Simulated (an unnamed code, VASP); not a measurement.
# CuI in two plane-wave programs, part 2 of 2

One calculation is typed for both programs; each brings its own data sets. How far apart do they land? The cell is taken from a series of runs on this material, whose earlier steps may have relaxed, scaled, displaced or heated it; both programs get it as it stands.

VASP 6.6.1 and the unnamed code.

So far: The structure; the unnamed code: relaxation of cell and atoms, PBEsol; VASP: relaxation of cell and atoms, PBEsol.

## 3. VASP: relaxation of cell and atoms, PBEsol (continued)

Level of this step: VASP Kohn-Sham DFT of a periodic cell, PBEsol, VASP PAW PBE potentials, recommended; plane waves and PAW (Cu, I) (VASP).

Numbers of over 12 decimals in the logs are rounded to 6 here.

From OUTCAR (step 3):

```text
 ion  position               nearest neighbor table
   1  0.250  0.250  0.250-   2 2.61   2 2.61   2 2.61   2 2.61
   2  0.000  0.000  0.000-   1 2.61   1 2.61   1 2.61   1 2.61

----------------------------------------------------------------------------------------

  volume of cell :      54.8686

  direct lattice vectors                    reciprocal lattice vectors
     0.000000000  3.016000000  3.016000000    -0.165782493  0.165782493  0.165782493
     3.016000000  0.000000000  3.016000000     0.165782493 -0.165782493  0.165782493
     3.016000000  3.016000000  0.000000000     0.165782493  0.165782493 -0.165782493

 Following reciprocal coordinates:
            Coordinates               Weight
  0.000000  0.000000  0.000000      1.000000
  0.125000  0.000000  0.000000      8.000000
  0.250000  0.000000  0.000000      8.000000
  0.375000  0.000000  0.000000      8.000000
  0.500000  0.000000  0.000000      4.000000
  0.125000  0.125000  0.000000      6.000000
  0.250000  0.125000  0.000000     24.000000
  0.375000  0.125000  0.000000     24.000000
  0.500000  0.125000  0.000000     24.000000
 -0.375000  0.125000  0.000000     24.000000
 -0.250000  0.125000  0.000000     24.000000
 -0.125000  0.125000  0.000000     12.000000
  0.250000  0.250000  0.000000      6.000000
  0.375000  0.250000  0.000000     24.000000
  0.500000  0.250000  0.000000     24.000000
 -0.375000  0.250000  0.000000     24.000000
 -0.250000  0.250000  0.000000     12.000000
  0.375000  0.375000  0.000000      6.000000
  0.500000  0.375000  0.000000     24.000000
 -0.375000  0.375000  0.000000     12.000000
  0.500000  0.500000  0.000000      3.000000
  0.375000  0.250000  0.125000     24.000000
  0.500000  0.250000  0.125000     48.000000
 -0.375000  0.250000  0.125000     24.000000
 [... further k-points ...]
   k-points           NKPTS =     29   k-points in BZ     NKDIM =     29   number of bands    NBANDS=     13
   number of dos      NEDOS =    301   number of ions     NIONS =      2
[...]
2      -0.8118      2.00000
      3       0.8045      2.00000
      4       1.0660      2.00000
      5       2.8014      2.00000
      6       2.8202      2.00000
      7       2.9722      2.00000
      8       3.7407      2.00000
      9       4.1431      2.00000
     10       7.7551      0.00000
     11       9.9177      0.00000
     12      10.5883      0.00000
     13      12.0718      0.00000

 k-point    11 :      -0.2500    0.1250    0.0000
  band No.  band energies     occupation
      1      -8.9723      2.00000
      2      -0.2785      2.00000
      3       0.8488      2.00000
      4       1.0749      2.00000
      5       2.7660      2.00000
      6       2.8341      2.00000
      7       3.2898      2.00000
      8       3.8591      2.00000
      9       4.4625      2.00000
     10       7.8602      0.00000
     11      10.0924      0.00000
     12      10.4490      0.00000
     13      10.6685      0.00000

 k-point    12 :      -0.1250    0.1250    0.0000
  band No.  band energies     occupation
      1      -9.1994      2.00000
      2       0.3460      2.00000
      3       0.9483      2.00000
      4       1.0568      2.00000
      5       2.7732      2.00000
      6       2.8188      2.00000
      7       3.8396      2.00000
      8       4.2308      2.00000
      9       4.7505      2.00000
     10       7.5435      0.00000
     11       9.4815      0.00000
     12      10.0924      0.00000
     13      10.5349      0.00000

 k-point    13 :       0.2500    0.2500    0.0000
  band No.  band energies     occupation
      1      -9.0111      2.00000
      2      -0.0676      2.00000
      3       0.9758      2.00000
      4       0.9758      2.00000
      5       2.6973      2.00000
      6       2.8578      2.00000
      7       3.6923      2.00000
      8       3.9199      2.00000
      9       3.9199      2.00000
     10       8.0696      0.00000
     11       8.3194      0.00000
     12      11.7660      0.00000
     13      11.7660      0.00000

 [... further k-points ...]

------------------------ aborting loop because EDIFF is reached ----------------------------------------

  FORCE on cell =-STRESS in cart. coord.  units (eV):
  Direction    XX          YY          ZZ          XY          YZ          ZX
  --------------------------------------------------------------------------------------
  augment    56.44338    56.44338    56.44338    -0.00002    -0.00002    -0.00002
  -------------------------------------------------------------------------------------
  Total        0.0001017      0.0001017      0.0001017      0.0000000     -0.0000000      0.0000000
  in kB        0.0031018      0.0031018      0.0031018      0.0000000     -0.0000000      0.0000000
  external PRESSURE =       0.0031018 kB  Pullay stress =       0.0000000 kB

 VOLUME and BASIS-vectors are now :
 -----------------------------------------------------------------------------
  energy-cutoff  :      600.00
  volume of cell :       52.51
      direct lattice vectors                 reciprocal lattice vectors
     0.000000000  2.972195959  2.972195959    -0.168225786  0.168225786  0.168225786
     2.972195959  0.000000000  2.972195959     0.168225786 -0.168225786  0.168225786
     2.972195959  2.972195959  0.000000000     0.168225786  0.168225786 -0.168225786

 POSITION                                       TOTAL-FORCE (eV/Angst)
 -----------------------------------------------------------------------------------
      1.48610      1.48610      1.48610        -0.000000     -0.000000     -0.000000
      0.00000      0.00000      0.00000         0.000000      0.000000      0.000000
 -----------------------------------------------------------------------------------
    total drift:                                0.000000      0.000000      0.000000

  FREE ENERGIE OF THE ION-ELECTRON SYSTEM (eV)
  ---------------------------------------------------
  free  energy   TOTEN  =        -6.3209967280 eV

  energy  without entropy=       -6.3209967280  energy(sigma->0) =       -6.32099673

 reached required accuracy - stopping structural energy minimisation

[... 11 further parts left out ...]
```

CONTCAR:

```
CuI
   1.00000000000000
     0.0000000000000000    2.9721959588111253    2.9721959588111253
     2.9721959588111253    0.0000000000000000    2.9721959588111253
     2.9721959588111253    2.9721959588111253    0.0000000000000000
  Cu              I
     1     1
Direct
     0.2500000000000000    0.2500000000000000    0.2500000000000000
     0.0000000000000000    0.0000000000000000    0.0000000000000000
```

## 4. Comparison

Known differences besides the potentials themselves: the data sets hold 36 valence electrons in the unnamed code (on its default PAW (the set named soft_2) files) and 18 in VASP; the cutoff is 420 eV in the unnamed code and 600 eV in VASP; the unnamed code makes its cores anew for this functional, VASP keeps those of its PBE data sets; the unnamed code adds a Pulay correction to the stress that steers its cell, VASP none. Total energies have different zeros and are not compared.

The two programs side by side:

```
                                         quantity  unnamed  VASP  difference
                                      volume (Å³)   52.37  52.51     -0.27 %
edge a after relaxation, in the typed setting (Å)   4.199  4.203     -0.09 %
```

## 5. Results

```yaml
difference_in_volume_relaxation_of_cell_and_atoms_pbesol: -0.27 %
```

**Reading.** The difference in volume is -0.27 % (relaxation of cell and atoms, PBEsol), within the 1.2 % picked in this series as the mark of a large difference, as far as the stopping tolerances let one tell. The data sets hold unlike numbers of valence electrons (36 in the unnamed code and 18 in VASP), so part of the differences may come from the potentials. Such differences can come from data sets, numerical settings and the points named under the comparisons, not from the functional's error against experiment.

Wall times of the underlying runs (cell relaxation, PBEsol, CuI, 2 atoms, k-mesh 8×8×8), on shared hosts:

| program | cutoff | hardware | wall time |
| --- | --- | --- | --- |
| VASP | 600 eV | 1 MPI rank of an x86-64 processor (model not recorded) | not given |
| unnamed code | 420 eV | 4 threads of Arm Neoverse V2 | 3.8 s |

[Lines on the potential files, build, host, timing and source positions are cut from VASP's logs without a mark.]

[Logs are printed without paths, hosts, clocks, repeated set-up lines and the standing remarks that a program may print on its own settings, such as how far it seeks lower states.]

[Hosts, paths, dates, database ids (printed as entryN), source tags and the programs' standing remarks are cut or masked in the printed files.]

[VASP runs that did not converge can be left out without a line of their own.]
